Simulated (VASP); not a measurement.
# ZrH2 (Fm-3m) in VASP: further runs

The runs below take ZrH2 through relaxation of cell and atoms, with PBE.

Everything below comes from runs of VASP 6.6.1. Logs are shortened: lines on timing, memory, paths and dates and some standing lists are left out, and cuts for length are marked.

### 1 The crystal as given

It takes space group Fm-3m (No. 225, cubic). The conventional cell has a = 4.818 Å, b = 4.818 Å, c = 4.818 Å, α = 90.00°, β = 90.00°, γ = 90.00°. Zr (site symmetry m-3m) is surrounded by 8 H at 2.09 Å. H (site symmetry -43m) is surrounded by 4 Zr at 2.09 Å.

The cell is a database's computed one.

### 2 Relaxation of cell and atoms, PBE, target pressure 2 GPa, at which the enthalpy is minimised

The input, INCAR:

```
SYSTEM = ZrH2
PREC = Accurate ; ENCUT = 600
EDIFF = 1E-7 ; ISMEAR = -1
SIGMA = 0.05 ; LREAL = .False.
LASPH = .True. ; NELM = 80
ALGO = Fast ; ISIF = 3
LWAVE = .False. ; LCHARG = .False.
GGA = PE ; IBRION = 2
NSW = 40 ; EDIFFG = -0.005
PSTRESS = 20
```

The input, KPOINTS:

```
regular mesh
0
Gamma
  10 10 10
  0 0 0
```

The input, POSCAR:

```
ZrH2
1.0
    0.0000000000      2.4092250000      2.4092250000
    2.4092250000      0.0000000000      2.4092250000
    2.4092250000      2.4092250000      0.0000000000
Zr H
1 2
Direct
    0.0000000000      0.0000000000      0.0000000000
    0.2500000000      0.2500000000      0.2500000000
    0.7500000000      0.7500000000      0.7500000000
```

Potentials or basis: VASP PAW PBE potentials, release 64 (Zr_sv, H).

On the command line:

```console
> cat potpaw_PBE.64/Zr_sv/POTCAR potpaw_PBE.64/H/POTCAR > POTCAR
> mpirun -np 1 vasp_std > vasp.out
```

OUTCAR:

```text
SYSTEM = ZrH2
   PREC = Accurate
   ENCUT = 600
   EDIFF = 1E-7
   ISMEAR = -1
   LREAL = .False.
   LASPH = .True.
   NELM = 80
   ISIF = 3
   GGA = PE
   IBRION = 2
   NSW = 40
   EDIFFG = -0.005
   PSTRESS = 20

 ion  position               nearest neighbor table
   1  0.000  0.000  0.000-   3 2.09   3 2.09   3 2.09   2 2.09   3 2.09   2 2.09   2 2.09   2 2.09

   2  0.250  0.250  0.250-   1 2.09   1 2.09   1 2.09   1 2.09
   3  0.750  0.750  0.750-   1 2.09   1 2.09   1 2.09   1 2.09

  LATTYP: Found a face centered cubic cell.
 ALAT       =     4.8184500000

  Lattice vectors:

 A1 = (   0.0000000000,   2.4092250000,   2.4092250000)
 A2 = (   2.4092250000,   0.0000000000,   2.4092250000)
 A3 = (   2.4092250000,   2.4092250000,   0.0000000000)

Analysis of symmetry for initial positions (statically):
=====================================================================
 Subroutine PRICEL returns:
 Original cell was already a primitive cell.

 Routine SETGRP: Setting up the symmetry group for a
 face centered cubic supercell.

 Subroutine GETGRP returns: Found 48 space group operations
 (whereof 48 operations were pure point group operations)
 out of a pool of 48 trial point group operations.

The static configuration has the point symmetry O_h .

Analysis of symmetry for dynamics (positions and initial velocities):
=====================================================================
 Subroutine PRICEL returns:
 Original cell was already a primitive cell.

 Routine SETGRP: Setting up the symmetry group for a
 face centered cubic supercell.

 Subroutine GETGRP returns: Found 48 space group operations
 (whereof 48 operations were pure point group operations)
 out of a pool of 48 trial point group operations.

The dynamic configuration has the point symmetry O_h .

 Subroutine INISYM returns: Found 48 space group operations
 (whereof 48 operations are pure point group operations),
 and found     1 'primitive' translations

----------------------------------------------------------------------------------------

                                     Primitive cell

  volume of cell :      27.9680

  direct lattice vectors                    reciprocal lattice vectors
     0.000000000  2.409225000  2.409225000    -0.207535618  0.207535618  0.207535618
     2.409225000  0.000000000  2.409225000     0.207535618 -0.207535618  0.207535618
     2.409225000  2.409225000  0.000000000     0.207535618  0.207535618 -0.207535618

  length of vectors
     3.407158670  3.407158670  3.407158670     0.359462235  0.359462235  0.359462235

  position of ions in fractional coordinates (direct lattice)
     0.000000000  0.000000000  0.000000000
     0.250000000  0.250000000  0.250000000
     0.750000000  0.750000000  0.750000000

  ion indices of the primitive-cell ions
   primitive index   ion index
                 1           1
                 2           2
                 3           3

----------------------------------------------------------------------------------------

 KPOINTS: regular mesh

Automatic generation of k-mesh.
 Grid dimensions read from file:
 generate k-points for:   10   10   10

 Generating k-lattice:

  Cartesian coordinates                     Fractional coordinates (reciprocal lattice)
    -0.020753562  0.020753562  0.020753562     0.100000000  0.000000000  0.000000000
     0.020753562 -0.020753562  0.020753562     0.000000000  0.100000000  0.000000000
     0.020753562  0.020753562 -0.020753562     0.000000000  0.000000000  0.100000000

  Length of vectors
     0.035946224  0.035946224  0.035946224

  Shift w.r.t. Gamma in fractional coordinates (k-lattice)
     0.000000000  0.000000000  0.000000000

 Subroutine IBZKPT returns following result:
 ===========================================

 Found     47 irreducible k-points:

 Following reciprocal coordinates:
            Coordinates               Weight
  0.000000  0.000000  0.000000      1.000000
  0.100000  0.000000  0.000000      8.000000
  0.200000  0.000000  0.000000      8.000000
  0.300000  0.000000  0.000000      8.000000
  0.400000  0.000000  0.000000      8.000000
  0.500000  0.000000  0.000000      4.000000
[... 16 lines left out ...]
  0.300000  0.300000  0.000000      6.000000
  0.400000  0.300000  0.000000     24.000000
 [... further k-points ...]
   k-points           NKPTS =     47   k-points in BZ     NKDIM =     47   number of bands    NBANDS=     11
   number of dos      NEDOS =    301   number of ions     NIONS =      3
   total plane-waves  NPLWV =  21952
   dimension x,y,z NGX =    28 NGY =   28 NGZ =   28
   dimension x,y,z NGXF=    56 NGYF=   56 NGZF=   56
   ions per type =               1   2
   NGX,Y,Z   is equivalent  to a cutoff of  13.66, 13.66, 13.66 a.u.
   NGXF,Y,Z  is equivalent  to a cutoff of  27.32, 27.32, 27.32 a.u.
 SYSTEM =  ZrH2
   PREC   = accura    normal or accurate (medium, high low for compatibility)
   ISTART =      0    job   : 0-new  1-cont  2-samecut
   ICHARG =      2    charge: 1-file 2-atom 10-const
   ISPIN  =      1    spin polarized calculation?
   LNONCOLLINEAR =      F non collinear calculations
   LSORBIT =      F    spin-orbit coupling
   LASPH  =      T    aspherical Exc in radial PAW
   ENCUT  =  600.0 eV  44.10 Ry    6.64 a.u.   6.80  6.80  6.80*2*pi/ulx,y,z
   NELM   =     80;   NELMIN=  2; NELMDL= -5     # of ELM steps
   EDIFF  = 0.1E-06   stopping-criterion for ELM
   LREAL  =      F    real-space projection
   EDIFFG = -.5E-02   stopping-criterion for IOM
   NSW    =     40    number of steps for IOM
   IBRION =      2    ionic relax: 0-MD 1-quasi-New 2-CG
   NFREE  =      1    steps in history (QN), initial steepest desc. (CG)
   ISIF   =      3    stress and relaxation
   ISYM   =      2    0-nonsym 1-usesym 2-fastsym
   POTIM  = 0.5000    time-step for ionic-motion
   TEBEG  =    0.0;   TEEND  =   0.0 temperature during run
   PSTRESS=   20.0 pullay stress
   NELECT =      14.0000    total number of electrons
   NUPDOWN=      -1.0000    fix difference up-down
   EMIN   =  10.00;   EMAX   =-10.00  energy-range for DOS
   EFERMI =   0.00;   METHOD = LEGACY
   ISMEAR =    -1;   SIGMA  =   0.05  broadening in eV -4-tet -1-fermi 0-gaus
   EFERMI_NEDOS =   21; number of points for ismear=-14 and -15
   IALGO  =     68    algorithm
   IMIX   =      4    mixing-type and parameters
     AMIX     =   0.40;   BMIX     =  1.00
     AMIX_MAG =   1.60;   BMIX_MAG =  1.00
  volume/ion in A,a.u.               =       9.32        62.91
  Fermi-wavevector in a.u.,A,eV,Ry     =   1.299861  2.456381 22.988919  1.689638
  Thomas-Fermi vector in A             =   2.431097
   LORBIT       =      0    0 simple, 1 ext, 2 COOP (PROOUT), +10 PAW based schemes
   GGA     = PE    functional components
   LHFCALC =     F    Hartree Fock is set to
   AEXX    =    0.0000 exact exchange contribution
   IVDW    =     0    specifies the selected vdW correction
   LEPSILON=     F    determine dielectric tensor
   LRPA    =     F    only Hartree local field effects (RPA)
 conjugate gradient relaxation of ions
 non-spin polarized calculation
 RMM-DIIS sequential band-by-band and
  energy-cutoff  :      600.00
  volume of cell :       27.97
 maximum number of plane-waves:       951
   NGX = 13   NGY = 13   NGZ = 13

--------------------------------------- Ionic step        1  -------------------------------------------

 number of electron      14.0000001 magnetization

 Free energy of the ion-electron system (eV)
  ---------------------------------------------------
  ext. energy  EPLUGINS =         0.00000000
  ---------------------------------------------------
  free energy    TOTEN  =       -16.98977813 eV

  energy without entropy =      -16.97597108  energy(sigma->0) =      -16.98287460

------------------------ aborting loop because EDIFF is reached ----------------------------------------

  FORCE on cell =-STRESS in cart. coord.  units (eV):
  Direction    XX          YY          ZZ          XY          YZ          ZX
  --------------------------------------------------------------------------------------
  -------------------------------------------------------------------------------------
  Total       -0.1317508     -0.1317508     -0.1317508      0.0000000      0.0000000     -0.0000000
  in kB       -7.5474787     -7.5474787     -7.5474787      0.0000000      0.0000000     -0.0000000
  external PRESSURE =     -27.5474787 kB  Pullay stress =      20.0000000 kB
[... 63 lines left out ...]
  enthalpy is  TOTEN    =       -16.6454640521 eV   P V=        0.3410886335

--------------------------------------- Ionic step        3  -------------------------------------------

 number of electron      14.0000000 magnetization

 Free energy of the ion-electron system (eV)
  ---------------------------------------------------
  ext. energy  EPLUGINS =         0.00000000
  ---------------------------------------------------
  free energy    TOTEN  =       -16.98768522 eV

  energy without entropy =      -16.97413653  energy(sigma->0) =      -16.98091088

 E-fermi :   8.6187     XC(G=0): -11.2163

 val. band max:        8.5782838043   @ k =  -0.1000   0.1000   0.0000
 cond. band min:       8.6263732517   @ k =  -0.1000   0.1000   0.0000
 fundamental gap:      0.0480894473
 Fermi energy:         8.6186927775

 k-point     1 :       0.0000    0.0000    0.0000
  band No.  band energies     occupation
      1     -40.6539      2.00000
      2     -18.3976      2.00000
      3     -18.3976      2.00000
      4     -18.3976      2.00000
      5      -1.1035      2.00000
      6       7.1576      2.00000
      7       8.2894      1.99724
      8       8.2894      1.99724
      9       8.2894      1.99724
     10      10.8962      0.00000
     11      10.8962      0.00000
[... 309 lines left out ...]
 k-point    24 :       0.4000    0.3000    0.0000
  band No.  band energies     occupation
      1     -40.5665      2.00000
      2     -18.9459      2.00000
      3     -18.5964      2.00000
      4     -18.5720      2.00000
      5       2.2470      2.00000
      6       2.5663      2.00000
      7       6.7704      2.00000
      8      10.5092      0.00000
      9      11.0485      0.00000
     10      12.2397      0.00000
     11      16.3463      0.00000

 [... further k-points ...]
[... 5 lines left out ...]
  --------------------------------------------------------------------------------------
  -------------------------------------------------------------------------------------
  Total        0.3425315      0.3425315      0.3425315     -0.0000000     -0.0000000      0.0000000
  in kB       20.0245439     20.0245439     20.0245439     -0.0000000     -0.0000000      0.0000000
  external PRESSURE =       0.0245439 kB  Pullay stress =      20.0000000 kB
[... 18 lines left out ...]
  FREE ENERGIE OF THE ION-ELECTRON SYSTEM (eV)
  ---------------------------------------------------
  free  energy   TOTEN  =       -16.9876852205 eV

  energy  without entropy=      -16.9741365339  energy(sigma->0) =      -16.98091088

  enthalpy is  TOTEN    =       -16.6455735622 eV   P V=        0.3421116583

 reached required accuracy - stopping structural energy minimisation
```

It took 2.4 min on 1 thread of Intel Xeon Platinum 8259CL at 2.50GHz (Skylake/Cascade Lake), shared host; peak memory 0.17 GiB.

Results:

- Free energy: -16.9877 eV
- Relaxed volume: 9.14 Å³/atom
- Relaxed cell: a = 3.384 Å, b = 3.384 Å, c = 3.384 Å, α = 60.00°, β = 60.00°, γ = 60.00°
- Space group after relaxing (to 0.05 Å): Fm-3m (No. 225)
- Energy change on relaxing (the enthalpy is what falls): +0.7 meV/atom
- Ionic steps: 3
- Pressure after relaxing: 2.0 GPa
- Band gap on the k mesh: none (metal or under the smearing width)

The path:
```
step  energy change (eV)  largest force (eV/Å)  pressure (GPa)  volume (Å³)
   1              0.0000                0.0000           -0.75        27.97
   2              0.0032                0.0000            2.43        27.32
   3              0.0021                0.0000            2.00        27.41
```

Final structure:
```
CELL_PARAMETERS angstrom
0.00000 2.39298 2.39298
2.39298 0.00000 2.39298
2.39298 2.39298 0.00000
ATOMIC_POSITIONS crystal
Zr 0.00000 0.00000 0.00000
H 0.25000 0.25000 0.25000
H 0.75000 0.75000 0.75000
```

Caveat: the cell is relaxed towards a set pressure, so the enthalpy falls and the energy may rise.

(Part 1 of 2 ends here.)
